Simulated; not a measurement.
Runs of the program on CdF2. Symmetry: Fm-3m, No. 225, cubic system. Conventional cell: a = 5.388 Å, b = 5.388 Å, c = 5.388 Å, α = 90.00°, β = 90.00°, γ = 90.00°. Cd (site symmetry m-3m) has 8 F at 2.33 Å as nearest neighbours. F (site symmetry -43m) has 4 Cd at 2.33 Å as nearest neighbours.

```tsv
level	cutoff (eV)	gap on the mesh (eV)	pressure (GPa)
LDA	292	2.82	-5.7
r2SCAN	293	3.83	0.0
PBE	293	3.12	5.4
PBEsol	293	(a)	(b)
```

Alike in all rows: task band structure; potentials or basis all-electron LAPW, scalar-relativistic; no spin polarisation; cell as given; k mesh 9 × 9 × 9; smearing fermi-dirac 0.05 eV; basis error allowed 0.002 eV/atom.

Estimate the missing entries.

(a) 2.96; (b) -0.2.

A k mesh can miss the band edges, and the runs leave out spin-orbit coupling on Cd.

Run times: 4 timed runs behind this (inputs of 3 atoms) took 8.1 to 9.7 s of wall time each, on 2 threads of Arm Neoverse V2. The hosts were shared, and the program was a development build.
